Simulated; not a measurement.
## ZrO2 (Pnma): the band gap by level of theory

All numbers come from an electronic-structure code. The values are computed, non-magnetic, and not measurements.

ZrO2 (Pnma) from a database structure, relaxed with r2SCAN. The symmetry is Pnma (No. 62, orthorhombic); conventional cell a = 7.676 Å, b = 3.446 Å, c = 5.418 Å, 11.94 Å³ an atom. Zr is surrounded by 7 O at 2.07–2.25 Å; O is surrounded by 4 Zr at 2.15–2.25 Å; O is surrounded by 3 Zr at 2.07–2.12 Å.

```
Zr O
1.0
     7.67565    0.00000    0.00000
     0.00000    3.44626    0.00000
     0.00000    0.00000    5.41801
Zr O
4 8
Direct
  0.83071 0.25000 0.14453
  0.33071 0.25000 0.35547
  0.66929 0.75000 0.64453
  0.16929 0.75000 0.85547
  0.10988 0.25000 0.10801
  0.35644 0.75000 0.12981
  0.85644 0.75000 0.37019
  0.60988 0.25000 0.39199
  0.39012 0.75000 0.60801
  0.14356 0.25000 0.62981
  0.64356 0.25000 0.87019
  0.89012 0.75000 0.89199
```

Relaxed lattice by functional, symmetry kept:
```
functional  k mesh  a (Å)  b (Å)  c (Å)  volume (Å³/atom)
       PBE   4×6×4  7.728  3.465  5.453             12.17
    r2SCAN   4×6×4  7.676  3.446  5.418             11.94
    PBEsol   4×6×4  7.646  3.425  5.394             11.77
```

Gaps on the r2SCAN cell, each the least over its mesh and the special points:

| level | k mesh | gap (eV) | kind | edges | least direct gap (eV) |
| --- | --- | --- | --- | --- | --- |
| PBE | 4×8×6 | 4.15 | indirect | Y–Γ (0.20) → Γ | 4.35 |
| PBE+SOC | 4×8×6 | 4.15 | indirect | Y–Γ (0.22) → Γ | 4.35 |
| r2SCAN | 4×8×6 | 4.68 | indirect | Y–Γ (0.22) → Γ | 4.82 |
| HSE06 | 2×4×4 | 5.80 | indirect | Y–Γ (0.22) → Γ | 5.95 |
| PBE0 | 2×4×4 | 6.57 | indirect | Y–Γ (0.22) → Γ | 6.71 |

PBE: smearing of 0.02 eV; the others have fixed occupations.
Wave cutoffs: 420 eV, 500 eV (r2SCAN).
Points off the special ones are mesh points or PBE's searched band edges, reused at the other levels.

HSE06 gives an indirect gap of 5.80 eV, from Y–Γ (0.22 of the way from Y) to Γ; the least direct gap is 5.95 eV at Y–Γ (0.30 of the way from Y). Spin-orbit coupling changes the PBE gap by 0.000 eV, to 4.15 eV.

r2SCAN covers 32 % of the step from PBE to HSE06. For gaps to 0.1 eV, spin-orbit coupling (up to 0.01 eV here) can be left out. All these functionals give a gap of the same kind, indirect.

r2SCAN (ground state on 4×6×4): The clamped-ion dielectric constant comes out as 4.48, 4.84 and 4.74 along x, y and z. Born charges, averaged over directions: Zr +5.09, O -2.59 to -2.50 e. The program notes that the ground state's band table doesn't vouch for all the bands that the response reads.

On the PBEsol cell (a = 7.646 Å, b = 3.425 Å, c = 5.394 Å), with PBEsol: All optical modes at Γ are real, from 99 to 699 cm⁻¹ without the longitudinal term; this says nothing of other wave vectors. With the long-range field the highest mode reaches 709 cm⁻¹. The electronic dielectric tensor ε∞ is 4.84, 5.27 and 5.16 along x, y and z. With the ions relaxed, ε⁰ is 14.8, 21.4 and 16.2 along x, y and z. Born charges, averaged over directions: Zr +5.08, O -2.59 to -2.49 e. The program notes that the ground state's band table doesn't vouch for all the bands that the response reads.

Only the levels marked +SOC include spin-orbit coupling.

The meshes of the hybrids are coarse, so their gaps aren't converged to the digits shown.

Timing: 10 timed runs behind this took 4.8 to 54 s of wall time each (median 31 s), on one NVIDIA H100 GPU, with 2 threads of AMD EPYC 7R13 (Zen 3). Among them: r2SCAN single point (12 atoms), 4.8 s; PBE band structure (12 atoms), 6.7 s; PBEsol relaxation (12 atoms), 24 s; PBEsol phonon run, 38 s; PBE0 single point (12 atoms), 46 s; HSE06 single point (12 atoms), 54 s. Each time covers all that its run computed. The hosts were shared, so the times are rough. The program was a development build.
